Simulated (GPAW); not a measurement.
# CsCdF3: equation of state with C09-vdW

Crystal: CsCdF3.

```
Cs Cd F
1.0
     4.48681    0.00000    0.00000
     0.00000    4.48681    0.00000
     0.00000    0.00000    4.48681
Cs Cd F
1 1 3
Direct
  0.00000 0.00000 0.00000
  0.50000 0.50000 0.50000
  0.50000 0.50000 0.00000
  0.50000 0.00000 0.50000
  0.00000 0.50000 0.50000
```

The cell is a database's computed one.

| Item | Value |
| --- | --- |
| Program | GPAW 26.7.0 |
| Task | equation of state |
| Functional | C09-vdW |
| Potentials or basis | GPAW PAW data sets (gpaw-data 1.2.1) |
| Cutoff | 800 eV |
| Basis | pw |
| k mesh | 5 × 5 × 5 |
| Occupations | fermi-dirac, width 0.05 eV |
| Spin | no spin polarisation |

```yaml
Equilibrium_volume: 17.81 Å³/atom
Bulk_modulus: 65 GPa
Pressure_derivative_of_the_bulk_modulus: "4.6 (rough: it moves with the points fitted)"
```

Energy against volume, from the lowest point:
```tsv
volume (Å³/atom)	energy (meV/atom)
16.981	8.35
17.343	2.52
17.704	0.00
18.065	0.55
18.427	3.97
18.788	9.72
19.149	17.65
```

Wall time 2.9 min on 1 thread of Arm Neoverse V2, on a shared host, peak memory 0.48 GiB.

Caveat: the PAW data sets were made with another functional, which shifts forces and pressure a little. The run has no spin-orbit coupling, so splittings on Cs are missing.
